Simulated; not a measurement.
# FeCo3: the cost of one run

Program: an electronic-structure code. Level of theory: DFT PBE, scalar-relativistic, plane waves, PAW. These are calculated values, not measurements.

4 further runs of the same task are left out: 4 set aside as unsound or not needed.

### Step 1. Starting point

It takes space group P4/mmm (No. 123, tetragonal). Conventional cell: a = 2.498 Å, b = 2.498 Å, c = 7.140 Å, α = 90.00°, β = 90.00°, γ = 90.00°. Around Fe (site symmetry 4/mmm) lie 4 Fe at 2.50 Å and 8 Co at 2.55 Å. Co (site symmetry 4mm) is surrounded by 8 Co at 2.47 to 2.50 Å and 4 Fe at 2.55 Å. Co (site symmetry 4/mmm) has 12 Co at 2.47 to 2.50 Å as nearest neighbours.

As a file:

```cif
data_structure
_symmetry_space_group_name_H-M 'P 1'
_symmetry_Int_Tables_number 1
_cell_length_a 2.4976
_cell_length_b 2.4976
_cell_length_c 7.1400
_cell_angle_alpha 90.000
_cell_angle_beta 90.000
_cell_angle_gamma 90.000
_cell_volume 44.54
loop_
_atom_site_label
_atom_site_type_symbol
_atom_site_fract_x
_atom_site_fract_y
_atom_site_fract_z
_atom_site_occupancy
Fe1 Fe 0.00000 0.00000 0.00000 1
Co1 Co 0.50000 0.50000 0.74266 1
Co2 Co 0.00000 0.00000 0.50000 1
Co3 Co 0.50000 0.50000 0.25734 1
```

### Step 2. Zone-centre modes of this cell by finite displacements

Input file input.yaml:

```yaml
crystal:
  lattice:
    - [2.4976351096, 0.0, 0.0]
    - [0.0, 2.4976351096, 0.0]
    - [0.0, 0.0, 7.140009502]
  atoms:
    - { symbol: Fe, position: [0.0, 0.0, 0.0], spin: 2.82 }
    - { symbol: Co, position: [0.5, 0.5, 0.7426567549], spin: 1.86 }
    - { symbol: Co, position: [0.0, 0.0, 0.5], spin: 1.92 }
    - { symbol: Co, position: [0.5, 0.5, 0.2573432451], spin: 1.86 }
basis:
  ecutwfc: 520.0
kpoints:
  mp_grid: { grid: [16, 16, 6] }
hamiltonian:
  xc: pbe
  pseudopotentials: { kind: paw, paw: { folder: soft_1 } }
scf:
  occupations: { method: gaussian, width: 0.15 }
output:
  eigenvalues: true
  populations: true
magnetization:
  spin_polarized: true
phonons:
  method: fd
  supercell: [1, 1, 1]
  amplitude: 0.02
  eigenvectors: true
  dielectric: false
```

Run with:

```console
dft run input.yaml --threads 4 --pin off --max-ram 8192MiB --backend cpu --events-out ev --progress --plain --runs-dir out
```

Q: Estimate wall time and peak memory on 4 threads of Arm Neoverse N1, shared host.

About 9.9 min, with a peak of 2 GiB.
